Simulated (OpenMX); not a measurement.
# ZnS (Wurtzite-6H) (P6_3mc) in OpenMX: reference runs

Aim: a first look at ZnS (Wurtzite-6H) with PBE, on the cell as given and on a disturbed one.

Everything below comes from runs of OpenMX 3.8.5. Logs are shortened: lines on timing, memory, paths and dates and some standing lists are left out, and cuts for length are marked.

## (1) The crystal as given

It takes space group P6_3mc (No. 186, hexagonal). Conventional cell: a = 3.812 Å, b = 3.812 Å, c = 18.690 Å, α = 90.00°, β = 90.00°, γ = 120.00°. Zn (site symmetry 3m) is surrounded by 4 S at 2.33 to 2.34 Å. Around Zn (site symmetry 3m) lie 4 S at 2.33 to 2.34 Å. Zn (site symmetry 3m) has 4 S at 2.33 to 2.34 Å as nearest neighbours. S (site symmetry 3m) is surrounded by 4 Zn at 2.33 to 2.34 Å. S (site symmetry 3m) is surrounded by 4 Zn at 2.33 to 2.34 Å. S (site symmetry 3m) has 4 Zn at 2.33 to 2.34 Å as nearest neighbours.

## (2) Single point, PBE

ZnS.dat reads:

```
System.CurrrentDirectory             ./
System.Name                          ZnS
DATA.PATH                            ./DFT_DATA13
level.of.stdout                      1
level.of.fileout                     1
Species.Number                       2
<Definition.of.Atomic.Species
  Zn  Zn6.0H-s3p2d2          Zn_PBE13H
  S   S7.0-s2p2d1f1          S_PBE13
Definition.of.Atomic.Species>

Atoms.Number                         12
Atoms.SpeciesAndCoordinates.Unit     FRAC
<Atoms.SpeciesAndCoordinates
    1  Zn    0.3333333333    0.6666666667    0.8333300000  10.000 10.000
    2  Zn    0.6666666667    0.3333333333    0.3333300000  10.000 10.000
    3  Zn    0.6666666667    0.3333333333    0.6666700000  10.000 10.000
    4  Zn    0.3333333333    0.6666666667    0.1666700000  10.000 10.000
    5  Zn    0.0000000000    0.0000000000    0.5000000000  10.000 10.000
    6  Zn    0.0000000000    0.0000000000    0.0000000000  10.000 10.000
    7  S     0.3333333333    0.6666666667    0.9583300000   3.000  3.000
    8  S     0.6666666667    0.3333333333    0.4583300000   3.000  3.000
    9  S     0.6666666667    0.3333333333    0.7916700000   3.000  3.000
   10  S     0.3333333333    0.6666666667    0.2916700000   3.000  3.000
   11  S     0.0000000000    0.0000000000    0.6250000000   3.000  3.000
   12  S     0.0000000000    0.0000000000    0.1250000000   3.000  3.000
Atoms.SpeciesAndCoordinates>

Atoms.UnitVectors.Unit               Ang
<Atoms.UnitVectors
     3.8120000000    0.0000000000    0.0000000000
    -1.9060000000    3.3012888392    0.0000000000
     0.0000000000    0.0000000000   18.6899900000
Atoms.UnitVectors>

scf.XcType                           GGA-PBE
scf.SpinPolarization                 off
scf.ElectronicTemperature            580.226
scf.energycutoff                     500.0
scf.maxIter                          100
scf.EigenvalueSolver                 band
scf.Kgrid                            9 9 3
scf.Mixing.Type                      rmm-diisk
scf.Init.Mixing.Weight               0.05
scf.Min.Mixing.Weight                0.001
scf.Max.Mixing.Weight                0.3
scf.Mixing.History                   25
scf.Mixing.StartPulay                8
scf.criterion                        1.0e-8
scf.stress.tensor                    on
MD.Type                              nomd
```

Potentials or basis: OpenMX 2013 PBE set, Zn6.0H-s3p2d2, S7.0-s2p2d1f1, grid cutoff 500 Ry.

Run with:

```console
> openmx ZnS.dat -nt 1 > ZnS.std
```

ZnS.out:

```text
Required cutoff energy (Ryd) for 3D-grids = 500.0000
      Used cutoff energy (Ryd) for 3D-grids = 513.5232, 513.5232, 502.4409
  Num. of grids of a-, b-, and c-axes = 45, 45, 252

  Num.Grid1.    45
  Num.Grid2.    45
  Num.Grid3.   252

  Cell_Volume =   1587.237779239030 (Bohr^3)
  GridVol     =      0.003110401292 (Bohr^3)
  Cell vectors (bohr) of the grid cell (gtv)
    gtv_a =  0.160080788188,  0.000000000000,  0.000000000000
    gtv_b = -0.080040394094,  0.138634029228,  0.000000000000
    gtv_c =  0.000000000000,  0.000000000000,  0.140154602497
    |gtv_a| =  0.160080788188
    |gtv_b| =  0.160080788187
    |gtv_c| =  0.140154602497

***********************************************************

***********************************************************
                  SCF history at MD= 1
***********************************************************

   SCF=   1  NormRD=  1.000000000000  Uele= -207.407865841706
   SCF=   2  NormRD=  3.427319364441  Uele= -208.168238939668
   SCF=   3  NormRD=  3.407454038117  Uele= -208.204041896514
   SCF=   4  NormRD=  1.988657115066  Uele= -210.931146722505
   SCF=   5  NormRD=  1.285313320770  Uele= -212.081169684315
   SCF=   6  NormRD=  0.881419668527  Uele= -212.590049832073
   SCF=   7  NormRD=  0.624124274764  Uele= -212.823842560505
   SCF=   8  NormRD=  0.449452017293  Uele= -212.937190109550
   SCF=   9  NormRD=  0.044882279398  Uele= -213.060912597518
   SCF=  10  NormRD=  0.011202455823  Uele= -213.133358900272
   SCF=  11  NormRD=  0.003667657708  Uele= -213.116581843954
   SCF=  12  NormRD=  0.004189432341  Uele= -213.115173902171
   SCF=  13  NormRD=  0.000131335648  Uele= -213.115659390511
   SCF=  14  NormRD=  0.000054646537  Uele= -213.115645960687
   SCF=  15  NormRD=  0.000014665804  Uele= -213.115643367065
   SCF=  16  NormRD=  0.000008872427  Uele= -213.115641435864
   SCF=  17  NormRD=  0.000001506618  Uele= -213.115639591997
   SCF=  18  NormRD=  0.000000136411  Uele= -213.115639353677
   SCF=  19  NormRD=  0.000000017031  Uele= -213.115639388835
   SCF=  20  NormRD=  0.000000005361  Uele= -213.115639402580
   SCF=  21  NormRD=  0.000000002066  Uele= -213.115639403845

***********************************************************
        Total energy (Hartree) at MD = 1
***********************************************************

  Uele.       -213.115639403845

  Ukin.        731.356879575808
  UH0.       -6941.929518665138
  UH1.           0.090037148344
  Una.        -569.942819297020
  Unl.        -187.181785435280
  Uxc0.        -76.402683953234
  Uxc1.        -76.402683953234
  Ucore.      5719.981038444529
  Uhub.          0.000000000000
  Ucs.           0.000000000000
  Uzs.           0.000000000000
  Uzo.           0.000000000000
  Uef.           0.000000000000
  UvdW           0.000000000000
  Utot.      -1400.431536135225

  Note:
[... 19 lines left out ...]
  (see also PRB 72, 045121(2005) for the energy contributions)

  Chemical potential (Hartree)      -0.149536132812

***********************************************************
           Eigenvalues (Hartree) of SCF KS-eq.
***********************************************************

   Chemical Potential (Hatree) =  -0.14953613281250
   Number of States            = 156.00000000000009
   Eigenvalues
              Up-spin           Down-spin

   kloop=0
   k1=  -0.44444 k2=  -0.44445 k3=  -0.33333

    1   -4.79475522046175  -4.79475522046175
    2   -4.79475520231474  -4.79475520231474
    3   -4.79451903037295  -4.79451903037295
    4   -4.79451901275342  -4.79451901275342
    5   -4.79424792147751  -4.79424792147751
    6   -4.79424789013691  -4.79424789013691
[... 76 lines left out ...]
   83   -0.02528756305956  -0.02528756305956
   84   -0.01951997529173  -0.01951997529173
   [... 64 higher levels ...]

   kloop=1
   k1=  -0.44444 k2=  -0.44445 k3=   0.00000

    1   -4.79475522934678  -4.79475522934678
    2   -4.79475519303947  -4.79475519303947
    3   -4.79451903876920  -4.79451903876920
    4   -4.79451900357544  -4.79451900357544
    5   -4.79424793886679  -4.79424793886679
    6   -4.79424787616436  -4.79424787616436
[... 76 lines left out ...]
   83   -0.02507014769679  -0.02507014769679
   84   -0.02239900186308  -0.02239900186308
   [... 64 higher levels ...]

   [... 119 further k-points ...]

   kloop=121
   k1=   0.00000 k2=  -0.00000 k3=   0.00000

    1   -4.79467432844462  -4.79467432844462
    2   -4.79467338048192  -4.79467338048192
    3   -4.79443260005636  -4.79443260005636
    4   -4.79443072015442  -4.79443072015442
    5   -4.79415620301385  -4.79415620301385
    6   -4.79415537229858  -4.79415537229858
[... 76 lines left out ...]
   83   -0.06386819824154  -0.06386819824154
   84   -0.06067237432657  -0.06067237432657
   [... 64 higher levels ...]

***********************************************************
                   Mulliken populations
***********************************************************

  Total spin moment (muB)   0.000000000

                    Up spin      Down spin     Sum           Diff
      1   Zn      9.880270872  9.880270872  19.760541743   0.000000000
      2   Zn      9.880270872  9.880270872  19.760541743   0.000000000
      3   Zn      9.880270907  9.880270907  19.760541815   0.000000000
      4   Zn      9.880270907  9.880270907  19.760541815   0.000000000
      5   Zn      9.878197946  9.878197946  19.756395892   0.000000000
      6   Zn      9.878197946  9.878197946  19.756395892   0.000000000
      7    S      3.117900681  3.117900681   6.235801363   0.000000000
      8    S      3.117900681  3.117900681   6.235801362   0.000000000
      9    S      3.121392347  3.121392347   6.242784694   0.000000000
     10    S      3.121392347  3.121392347   6.242784694   0.000000000
     11    S      3.121967247  3.121967247   6.243934493   0.000000000
     12    S      3.121967247  3.121967247   6.243934493   0.000000000

 Sum of MulP: up   =    78.00000 down          =    78.00000
              total=   156.00000 ideal(neutral)=   156.00000

  Decomposed Mulliken populations

    1   Zn          Up spin      Down spin     Sum           Diff
            multiple
  s           0    0.999617558  0.999617558   1.999235117   0.000000000
   sum over m      0.999617558  0.999617558   1.999235117   0.000000000
  s           1    0.367807659  0.367807659   0.735615319   0.000000000
   sum over m      0.367807659  0.367807659   0.735615319   0.000000000
  s           2   -0.003518549 -0.003518549  -0.007037098   0.000000000
   sum over m     -0.003518549 -0.003518549  -0.007037098   0.000000000
   sum over m+mul  1.363906669  1.363906669   2.727813337   0.000000000
  px          0    0.999622787  0.999622787   1.999245575   0.000000000
  py          0    0.999633436  0.999633436   1.999266871   0.000000000
  pz          0    0.999632796  0.999632796   1.999265593   0.000000000
   sum over m      2.998889019  2.998889019   5.997778038   0.000000000
  px          1    0.161565412  0.161565412   0.323130823   0.000000000
  py          1    0.161689895  0.161689895   0.323379789   0.000000000
  pz          1    0.161244572  0.161244572   0.322489143   0.000000000
   sum over m      0.484499878  0.484499878   0.968999755   0.000000000
   sum over m+mul  3.483388897  3.483388897   6.966777794   0.000000000
  d3z^2-r^2   0    0.987014248  0.987014248   1.974028496   0.000000000
  dx^2-y^2    0    0.988191969  0.988191969   1.976383937   0.000000000
  dxy         0    0.988243818  0.988243818   1.976487636   0.000000000
  dxz         0    0.989468777  0.989468777   1.978937553   0.000000000
  dyz         0    0.989469475  0.989469475   1.978938950   0.000000000
   sum over m      4.942388286  4.942388286   9.884776572   0.000000000
  d3z^2-r^2   1    0.018640052  0.018640052   0.037280104   0.000000000
  dx^2-y^2    1    0.018074009  0.018074009   0.036148017   0.000000000
  dxy         1    0.018100398  0.018100398   0.036200795   0.000000000
  dxz         1    0.017886171  0.017886171   0.035772342   0.000000000
  dyz         1    0.017886391  0.017886391   0.035772782   0.000000000
   sum over m      0.090587020  0.090587020   0.181174040   0.000000000
   sum over m+mul  5.032975306  5.032975306  10.065950612   0.000000000
[... 328 lines left out ...]
  s           0    0.903820079  0.903820079   1.807640159   0.000000000
   sum over m      0.903820079  0.903820079   1.807640159   0.000000000
  s           1   -0.004823978 -0.004823978  -0.009647957   0.000000000
   sum over m     -0.004823978 -0.004823978  -0.009647957   0.000000000
   sum over m+mul  0.898996101  0.898996101   1.797992202   0.000000000
  px          0    0.739933879  0.739933879   1.479867758   0.000000000
  py          0    0.739887636  0.739887636   1.479775273   0.000000000
  pz          0    0.737889664  0.737889664   1.475779329   0.000000000
   sum over m      2.217711180  2.217711180   4.435422360   0.000000000
  px          1   -0.003761094 -0.003761094  -0.007522189   0.000000000
  py          1   -0.003773441 -0.003773441  -0.007546881   0.000000000
  pz          1   -0.004864923 -0.004864923  -0.009729847   0.000000000
   sum over m     -0.012399458 -0.012399458  -0.024798916   0.000000000
   sum over m+mul  2.205311722  2.205311722   4.410623444   0.000000000
  d3z^2-r^2   0    0.012586137  0.012586137   0.025172274   0.000000000
  dx^2-y^2    0    0.011341410  0.011341410   0.022682819   0.000000000
  dxy         0    0.011338928  0.011338928   0.022677856   0.000000000
  dxz         0    0.010159870  0.010159870   0.020319739   0.000000000
  dyz         0    0.010160430  0.010160430   0.020320861   0.000000000
   sum over m      0.055586775  0.055586775   0.111173550   0.000000000
   sum over m+mul  0.055586775  0.055586775   0.111173550   0.000000000
  f5z^2-3r^2  0   -0.000618431 -0.000618431  -0.001236861   0.000000000
  f5xz^2-xr^2 0   -0.011419052 -0.011419052  -0.022838103   0.000000000
  f5yz^2-yr^2 0   -0.011434821 -0.011434821  -0.022869642   0.000000000
  fzx^2-zy^2  0    0.000398235  0.000398235   0.000796470   0.000000000
  fxyz        0    0.000395059  0.000395059   0.000790118   0.000000000
  fx^3-3*xy^2 0   -0.015795877 -0.015795877  -0.031591754   0.000000000
  f3yx^2-y^3  0    0.000547535  0.000547535   0.001095069   0.000000000
   sum over m     -0.037927351 -0.037927351  -0.075854702   0.000000000
   sum over m+mul -0.037927351 -0.037927351  -0.075854702   0.000000000

***********************************************************
       xyz-coordinates (Ang) and forces (Hartree/Bohr)
***********************************************************

<coordinates.forces
  12
    1    Zn    -0.00000   2.20086  15.57493  -0.000136272068  0.000043911385  0.000164909249
    2    Zn     1.90600   1.10043   6.22993   0.000136272672 -0.000043911410  0.000164909269
    3    Zn     1.90600   1.10043  12.46006  -0.000140032585  0.000045866660 -0.000100199470
    4    Zn    -0.00000   2.20086   3.11506   0.000140033255 -0.000045866695 -0.000100199442
    5    Zn     0.00000   0.00000   9.34500   0.000126491798 -0.000038233749  0.000064031971
    6    Zn     0.00000   0.00000   0.00000  -0.000126491182  0.000038233739  0.000064031980
    7     S    -0.00000   2.20086  17.91118   0.000135499579 -0.000043248201 -0.000113752627
    8     S     1.90600   1.10043   8.56618  -0.000135500250  0.000043248229 -0.000113752634
    9     S     1.90600   1.10043  14.79630   0.000139984257 -0.000046036851 -0.000312973495
   10     S    -0.00000   2.20086   5.45131  -0.000139984902  0.000046036887 -0.000312973487
   11     S     0.00000   0.00000  11.68124   0.000143205227 -0.000048083998  0.000412519823
   12     S     0.00000   0.00000   2.33625  -0.000143205819  0.000048084006  0.000412519838
coordinates.forces>

***********************************************************
       Fractional coordinates of the final structure
***********************************************************

     1     Zn     0.33333333330000   0.66666666670000   0.83333000000000
     2     Zn     0.66666666670000   0.33333333330000   0.33333000000000
     3     Zn     0.66666666670000   0.33333333330000   0.66667000000000
     4     Zn     0.33333333330000   0.66666666670000   0.16667000000000
     5     Zn     0.00000000000000   0.00000000000000   0.50000000000000
     6     Zn     0.00000000000000   0.00000000000000   0.00000000000000
     7      S     0.33333333330000   0.66666666670000   0.95833000000000
     8      S     0.66666666670000   0.33333333330000   0.45833000000000
     9      S     0.66666666670000   0.33333333330000   0.79167000000000
    10      S     0.33333333330000   0.66666666670000   0.29167000000000
    11      S     0.00000000000000   0.00000000000000   0.62500000000000
    12      S     0.00000000000000   0.00000000000000   0.12500000000000
```

Wall time 22 min (1 thread of Intel Xeon Platinum 8259CL at 2.50GHz (Skylake/Cascade Lake), shared host); peak memory 2.6 GiB.

What came out:

```yaml
Free_energy: -38107.6834 eV
Pressure: 5.4 GPa
Largest_force: 0.023 eV/Å
Band_gap_on_the_k_mesh: 2.40 eV, direct
Mulliken_charges: Zn +0.24; S -0.24 e
```

Forces in eV/Å, atoms in the order of the input:
```
Zn  -0.007  0.002  0.008
Zn   0.007 -0.002  0.008
Zn  -0.007  0.002 -0.005
Zn   0.007 -0.002 -0.005
Zn   0.007 -0.002  0.003
Zn  -0.007  0.002  0.003
S    0.007 -0.002 -0.006
S   -0.007  0.002 -0.006
S    0.007 -0.002 -0.016
S   -0.007  0.002 -0.016
S    0.007 -0.002  0.021
S   -0.007  0.002  0.021
```

Levels at points of the mesh, in eV from the valence-band top:
```tsv
k point	band 75	band 76	band 77	band 78	band 79	band 80	band 81	band 82
(0.00, 0.00, 0.00)	-0.24	-0.02	0.00	0.00	2.40	3.40	3.46	3.48
```

Caveat: Mulliken charges move with the basis; an odd mesh through Γ misses points on the zone boundary, where band edges often lie; the cell's inner coordinates are idealised or old, which leaves forces on the atoms; the basis of atomic orbitals isn't converged, which shifts pressures, moduli and gaps.

[end of part 1 of 2]
